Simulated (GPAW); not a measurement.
CrSe2:

```
Se Cr
1.0
     3.52807    0.00000    0.00000
    -1.76403    3.05539    0.00000
     0.00000    0.00000    5.77303
Se Cr
2 1
Cartesian
  0.0000 2.0369 1.4268
  1.7640 1.0185 4.3462
  0.0000 0.0000 0.0000
```

The cell comes from a database or a generator and needn't be the stable form of this composition.

| Item | Value |
| --- | --- |
| Program | GPAW 26.7.0 |
| Task | relaxation of cell and atoms |
| Functional | PBEsol |
| Dispersion | D4 |
| Potentials or basis | PAW data sets generated in the run's folder for this functional |
| Cutoff | 600 eV |
| Basis | pw |
| k mesh | 5 × 5 × 3 |
| Occupations | fermi-dirac, width 0.05 eV |
| Spin | collinear spin, ferromagnetic start |
| Starting moments | [0.0, 0.0, 3.0] μB |

At the start: pressure -5.3 GPa; volume 20.74 Å³/atom.

Task: How do energy, volume and symmetry change on relaxing?

Result: Over 28 steps the energy falls by 37.3 meV/atom and the volume is 18.52 Å³/atom (-10.7 %); space group P-3m1 (No. 164, to 0.05 Å); moment 2.20 μB per cell.

Step by step:
| step | energy change (eV) | largest force (eV/Å) | pressure (GPa) | volume (Å³) |
| --- | --- | --- | --- | --- |
| 1 | 0.0000 | 0.1252 | -5.28 | 62.23 |
| 2 | -0.0132 | 0.0536 | -4.73 | 61.81 |
| 3 | -0.0333 | 0.0806 | -3.66 | 61.01 |
| 4 | -0.0517 | 0.2548 | -2.19 | 59.95 |
| 5 | -0.0633 | 0.4238 | -0.59 | 58.77 |
| 6 | -0.0708 | 0.5248 | 0.71 | 57.66 |
| 7 | -0.0807 | 0.5177 | 1.37 | 56.74 |
| 8 | -0.0943 | 0.3936 | 1.34 | 56.07 |
| 9 | -0.1065 | 0.1449 | 0.65 | 55.57 |
| 10 | -0.1056 | 0.1842 | -0.43 | 55.22 |
| 11 | -0.1060 | 0.1743 | -0.38 | 55.21 |
| 12 | -0.1066 | 0.1551 | -0.28 | 55.19 |
| 13 | -0.1074 | 0.1278 | -0.14 | 55.17 |
| 14 | -0.1082 | 0.0942 | 0.02 | 55.14 |
| 15 | -0.1089 | 0.0570 | 0.19 | 55.12 |
| 16 | -0.1094 | 0.0196 | 0.35 | 55.11 |
| 17 | -0.1098 | 0.0138 | 0.47 | 55.11 |
| 18 | -0.1102 | 0.0418 | 0.53 | 55.14 |
| 19 | -0.1106 | 0.0597 | 0.51 | 55.21 |
| 20 | -0.1110 | 0.0636 | 0.39 | 55.31 |
| 21 | -0.1116 | 0.0518 | 0.15 | 55.44 |
| 22 | -0.1118 | 0.0253 | -0.17 | 55.60 |
| 23 | -0.1118 | 0.0252 | -0.17 | 55.60 |
| 24 | -0.1118 | 0.0246 | -0.16 | 55.59 |
| 25 | -0.1118 | 0.0239 | -0.16 | 55.58 |
| 26 | -0.1118 | 0.0230 | -0.15 | 55.57 |
| 27 | -0.1118 | 0.0219 | -0.14 | 55.56 |
| 28 | -0.1118 | 0.0206 | -0.13 | 55.55 |

Final structure:
```
Se Cr
1.0
     3.41333    0.00000    0.00007
    -1.70666    2.95603   -0.00007
     0.00012   -0.00007    5.50524
Se Cr
2 1
Direct
  0.33331 0.66669 0.26310
  0.66669 0.33331 0.73690
  0.00000 0.00000 0.00000
```

Caveat: the k mesh is coarse (spacing up to 0.41 Å⁻¹), so the values aren't converged; each step starts from the last one's moments, so a moment once lost doesn't come back; the real-space grid changes only in steps as the cell moves; a cell with one magnetic atom can't hold antiferromagnetic order, which such compounds often take.

Timing: the PBEsol+D4 cell relaxation behind this (3 atoms in its input) took 9 min of wall time on one thread of Arm Neoverse V2. The host was shared with other jobs, which can slow a run.
